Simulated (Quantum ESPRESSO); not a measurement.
## MnPt3 under changes of volume

One of the cells (14.830 Å³/atom); the others are scaled copies at fixed shape and fractional positions:

```
Pt Mn
1.0
     3.90000    0.00000    0.00000
     0.00000    3.90000    0.00000
     0.00000    0.00000    3.90000
Pt Mn
3 1
Direct
  0.50000 0.50000 0.00000
  0.50000 0.00000 0.50000
  0.00000 0.50000 0.50000
  0.00000 0.00000 0.00000
```

```yaml
Program: Quantum ESPRESSO 7.5
Functional: PBEsol
Potentials_or_basis: GBRV 1.5 PBEsol
Cutoff: 612 eV
Density_cutoff: 4898 eV
k_mesh: 7 × 7 × 7
Occupations: fermi-dirac, width 0.05 eV
Spin: collinear spin, ferromagnetic start
Starting_moments: "[0.0, 0.0, 0.0, 4.0] μB"
```

| volume (Å³/atom) | energy over the lowest point (meV/atom) | pressure (GPa) | moment (μB per cell) |
| --- | --- | --- | --- |
| 13.940 | 19.46 | 10.8 | 4.19 |
| 14.237 | ? | ? | ? |
| 14.533 | 0.00 | -0.9 | 4.21 |
| 14.830 | 5.26 | -5.7 | 4.22 |
| 15.126 | 18.86 | -9.9 | 4.22 |
| 15.423 | 39.86 | -13.6 | 4.23 |
| 15.720 | 67.39 | -16.9 | 4.23 |

Problem. What does the run at 14.237 Å³/atom give?

Solution. Energy over the lowest point 4.35 meV/atom; pressure 4.6 GPa; moment 4.20 μB per cell.

Worked out: A Birch-Murnaghan fit of order 3 (a polynomial in V^(-2/3)) to the other rows has its minimum at 14.51 Å³/atom with B0 = V·E''(V) = 254 GPa and B' = 5.3. It gives 4.30 meV/atom at 14.237 Å³/atom, against the run's 4.35, and -dE/dV = 5.1 GPa, against 4.6. A straight line through the other rows of the moment, of slope 0.0226 μB per Å³/atom, gives 4.20 μB, against the run's 4.20.

Energies are extrapolated to zero smearing.

Time and hardware: 7 timed runs behind this (PBEsol single point; inputs of 4 atoms) took 47 to 65 s of wall time each (median 60 s), on 2 MPI ranks of Intel Xeon at 2.7 GHz. Launch command: `OMP_NUM_THREADS=1 mpirun -n 2 pw.x -nk 2 -in pw.in > pw.out`. The hosts were shared, so the times are rough.
